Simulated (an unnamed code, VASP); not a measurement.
Si: VASP beside the unnamed code

```
CELL_PARAMETERS angstrom
0.00000 2.66812 2.66812
2.66812 0.00000 2.66812
2.66812 2.66812 0.00000
ATOMIC_POSITIONS crystal
Si 0.75000 0.75000 0.75000
Si 0.50000 0.50000 0.50000
```

Alike in both runs: functional PBE; k mesh 12 × 12 × 12; no spin polarisation.

The unnamed code relaxed the structure, and its values are those at the end. VASP's run is a single point on that final structure, the one shown.

|  | VASP | unnamed code |
| --- | --- | --- |
| version | VASP 6.6.1 | unnamed code |
| potentials or method | VASP PAW PBE potentials, release 64 (Si) | scalar-relativistic, plane waves, PAW |
| plane-wave cutoff (eV) | 520 | 420 |
| occupations | gaussian, width 0.01 eV | fixed |
| valence electrons in the cell | 8 | 8 |

VASP gave:

| Quantity | Value |
| --- | --- |
| gap on the k mesh at the Fermi level (eV) | 0.47 |
| least direct gap on the mesh (eV) | 2.59 |
| pressure (GPa) | 7.7 |

Problem. Estimate the unnamed code's values.

Solution. gap on the k mesh at the Fermi level (eV): 0.47; least direct gap on the mesh (eV): 2.58; pressure (GPa): 7.7.

A k mesh can miss the band edges. PBE gaps usually lie below the measured ones, often by a third to a half.

Run times:

|  | VASP | unnamed code |
| --- | --- | --- |
| wall time | not given | 3.8 s |
| run on | 1 core | 1 thread |
| processor | AMD EPYC 9R45 (Zen 5) | Intel Xeon Platinum 8375C (Ice Lake) |
| launch command | `mpirun -np 1 vasp_std > vasp.out` | `dft run input.yaml --threads 1 --pin off --max-ram 2560MiB --backend cpu --events-out ev --progress --plain --runs-dir out` |

Each run was timed once on a host shared with other jobs, which can slow it. The unnamed code's time covers its whole relaxation, of 3 steps. The unnamed code was a development build. These times show the scale of the cost.
